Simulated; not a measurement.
RbCa2Ta3O10 — field gradients at the nuclei

The cell is a COD entry, ions relaxed with PBE at fixed cell.

Space group P4/mmm (No. 123); a = 3.8573, c = 15.0440 Å.

| site | Wyckoff | site symmetry | x | y | z |
| --- | --- | --- | --- | --- | --- |
| Rb | 1d | 4/mmm | 0.5000 | 0.5000 | 0.5000 |
| Ca | 2h | 4mm | 0.5000 | 0.5000 | 0.1508 |
| Ta4 | 1a | 4/mmm | 0.0000 | 0.0000 | 0.0000 |
| Ta5 | 2g | 4mm | 0.0000 | 0.0000 | 0.2857 |
| O7 | 2g | 4mm | 0.0000 | 0.0000 | 0.4044 |
| O9 | 4i | 2mm. | 0.0000 | 0.5000 | 0.2555 |
| O13 | 2f | mmm. | 0.0000 | 0.5000 | 0.0000 |
| O15 | 2g | 4mm | 0.0000 | 0.0000 | 0.1306 |

One atom of each set is listed.

The numbers come from a DFT calculation (PBE, plane waves and PAW, scalar-relativistic, 420 eV cutoff, Γ-centred 5×5×2 k-points, Fermi–Dirac smearing 0.02 eV).

Conventions: |V_zz| ≥ |V_yy| ≥ |V_xx|, η = (V_xx − V_yy)/V_zz, C_Q = eQV_zz/h. ν_Q = 3|C_Q|/[2I(2I − 1)].

⁸⁷Rb: I = 3/2, Q = 133.5 mb; Ca-43: I = 7/2, Q = -40.80 mb; ¹⁸¹Ta: I = 7/2, Q = 3170 mb; O-17: I = 5/2, Q = -25.58 mb. Q values from Pyykkö, Mol. Phys. 116, 1328 (2018).

| site | atoms | first shell | C_Q (MHz) | η | ν_Q (MHz) |
| --- | --- | --- | --- | --- | --- |
| Rb | 1 | 8 O at 3.08 Å | 9.97 | 0.00 | 4.99 |
| Ca | 2 | 12 O at 2.49–2.98 Å | -1.22 | 0.00 | 0.087 |
| Ta4 | 1 | 6 O at 1.93–1.96 Å | 150 | 0.00 | 10.7 |
| Ta5 | 2 | 5 O at 1.79–1.98 Å | -234 | 0.00 | 16.7 |
| O7 | 2 | 1 Ta at 1.79 Å; also 4 Rb at 3.08 Å | 2.79 | 0.00 | 0.419 |
| O9 | 4 | 2 Ta at 1.98 Å, angle 154°; also 2 Ca at 2.49 Å | 1.69 | 0.99 | 0.253 |
| O13 | 2 | 2 Ta at 1.93 Å, angle 180°; also 4 Ca at 2.98 Å | -0.440 | 0.24 | 0.066 |
| O15 | 2 | 2 Ta at 1.96–2.33 Å, angle 180°; also 4 Ca at 2.74 Å | 0.198 | 0.00 | 0.030 |

An axis of threefold or higher order runs through Rb, Ca, Ta4, Ta5, O7 and O15, so V_zz lies along it and η is zero.

At this cell the PBE pressure is 7 GPa, so with PBE the cell would grow if it were relaxed. Without spin–orbit coupling the gradients at and beside Ta can be off by some per cent, at some sites by more. With these PAW files V_zz is typically within 2 to 3 % of all-electron values, but misses above 10 % occur on Ta. The database positions were far from equilibrium, so the relaxed structure may not be the compound's real one. Where η is near 1 the sign of V_zz means little.

The relaxation (7 steps) took 25 s of wall time (25 s of CPU time) and 0.67 GiB at its peak, on 1 thread of AMD EPYC 9R45 (Zen 5) (x86_64; 16 cores open to the job, memory cap 2.5 GiB, no GPU), a shared host with a load of 0.2 a core.
